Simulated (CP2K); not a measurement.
TiO:

```xyz
2
Lattice="3.0310 0.0000 0.0000 -1.5155 2.6249 0.0000 0.0000 0.0000 3.2377" Properties=species:S:1:pos:R:3 pbc="T T T"
Ti    1.5155    0.8750    0.0000
O     0.0000    0.0000    1.6188
```

Base run:

- Program: CP2K 2026.2
- Functional: SCAN
- Potentials or basis: POTENTIAL_UZH Ti GTH-SCAN-q12, O GTH-SCAN-q6; TZVP-MOLOPT-SCAN-GTH basis
- Density cutoff: 11565 eV
- k mesh: 10 × 10 × 8
- Occupations: fermi-dirac, width 0.05 eV
- Spin: no spin polarisation

Its results: band gap on the k mesh 0.18 eV, direct; pressure -39.4 GPa.

**Question.** The run is repeated on the same cell with these changes: functional from SCAN to TASK; eps_default from 1.0E-9 to 1.0E-10. What comes out?

**Answer.** Band gap on the k mesh 0.25 eV, direct; pressure -30.7 GPa.

Caveats: the pressure on the cell as given is tens of GPa; the basis of atomic orbitals isn't converged, which shifts pressures, moduli and gaps; the potentials were made for another functional, which shifts forces and pressure (some runs).

Wall-clock times with 2 atoms in the input: SCAN band structure, 2.6 min; TASK band structure, 3.1 min. They ran on one thread of Arm Neoverse V2. The times give a sense of scale, and aren't a controlled comparison. The hosts were shared, so the times are rough.
